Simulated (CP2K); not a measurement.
CoO:

```xyz
2
Lattice="3.0144 0.0000 0.0000 1.5072 2.6105 0.0000 1.5072 0.8702 2.4612" Properties=species:S:1:pos:R:3 pbc="T T T"
Co    0.0000    0.0000    0.0000
O     3.0144    1.7404    1.2306
```

Base run:

```yaml
Program: CP2K 2026.2
Functional: PBE
Potentials_or_basis: POTENTIAL_UZH Co GTH-PBE-q17, O GTH-PBE-q6; TZVP-MOLOPT-PBE-GTH basis
Density_cutoff: 11565 eV
k_mesh: 11 × 11 × 11
Occupations: fermi-dirac, width 0.01 eV
Spin: collinear spin, ferromagnetic start
Starting_moments: "[2.0, 0.0] μB"
```

Its results: pressure -0.5 GPa; site moments Co +2.74; O +0.26 μB.

**Question.** The run is repeated on the same cell with these changes: functional from PBE to PBEsol; ngrids from 4 to 5. What comes out?

**Answer.** Pressure -9.3 GPa; site moments Co +2.72; O +0.28 μB.

Caveats: the basis of atomic orbitals isn't converged, which shifts pressures, moduli and gaps; a cell with one magnetic atom can't hold antiferromagnetic order, which such compounds often take; the potentials were made for another functional, which shifts forces and pressure (some runs).

Wall time of the runs with 2 atoms in the input: PBE band structure, 3.4 min; PBEsol band structure, 4.3 min. They ran on one thread of Arm Neoverse V1. Launch command: `OMP_NUM_THREADS=1 cp2k.psmp -i coo_bands.inp -o coo_bands.out`. Each time covers all that its run computed. The hosts were shared, so the times are rough.
